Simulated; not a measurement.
**Bi2TeSe2 (Skippenite) under changes of volume**

One of the cells (29.435 Å³/atom); the others are scaled copies at fixed shape and fractional positions:

```
Bi Te Se
1.0
     2.09150    1.20753    9.71233
    -2.09150    1.20753    9.71233
     0.00000   -2.41506    9.71233
Bi Te Se
2 1 2
Cartesian
  0.0000 0.0000 17.5387
  0.0000 0.0000 11.5983
  0.0000 0.0000 0.0000
  0.0000 0.0000 22.9716
  0.0000 0.0000 6.1654
```

| Quantity | Value |
| --- | --- |
| Program | unnamed code |
| Functional | PBE |
| Potentials or basis | built-in PAW |
| Cutoff | 420 eV (not typed: the program's choice for these potentials) |
| k mesh | 7 × 7 × 7 |
| Occupations | fermi-dirac, width 0.05 eV |
| Spin | no spin polarisation |

```csv
volume (Å³/atom),energy over the lowest point (meV/atom),pressure (GPa),gap on the mesh (eV),largest force (eV/Å)
27.669,109.27,9.8,0.45,1.980
28.257,76.67,7.9,0.47,1.935
28.846,50.62,6.3,0.48,1.893
29.435,?,?,?,?
30.023,15.68,3.4,0.50,1.814
30.612,5.67,2.1,0.51,1.778
31.201,0.00,1.0,0.52,1.743
```

Q: What does the run at 29.435 Å³/atom give?

A: Energy over the lowest point 30.49 meV/atom; pressure 4.7 GPa; gap on the mesh 0.49 eV; largest force 1.853 eV/Å.

Worked out: A Birch-Murnaghan fit of order 3 (a polynomial in V^(-2/3)) to the other rows has its minimum at 31.78 Å³/atom, just outside them, with B0 = V·E''(V) = 52 GPa and B' = 4.5 at fixed shape and positions, which overstates the stiffness. It gives 30.47 meV/atom at 29.435 Å³/atom, against the run's 30.49, and -dE/dV = 4.7 GPa, against 4.7. A straight line through the other rows of the gap, of slope 0.554 eV per unit of ln V (its deformation potential), gives 0.49 eV, against the run's 0.49.

Energies are extrapolated to zero smearing.

Caveats: odd divisions of the mesh miss points on the zone boundary, where band edges often lie, so the gap on the mesh can be too wide; spin-orbit coupling is left out, which as a rule narrows the gap of such compounds by several tenths of an eV; forces of over 1 eV/Å show positions far from the minimum, so gaps and moduli don't describe the material at rest.

A mesh can miss the band edges.

Run times: 7 timed runs behind this (PBE single point; inputs of 5 atoms) needed 10 to 17 s of wall time each (median 11 s), on one thread of Intel Xeon at 2.3 GHz. Launch command: `dft run input.yaml --threads 1 --pin off --max-ram 3584MiB --backend cpu --events-out ev --progress --plain --runs-dir out`. The hosts were shared, and the program was a development build.
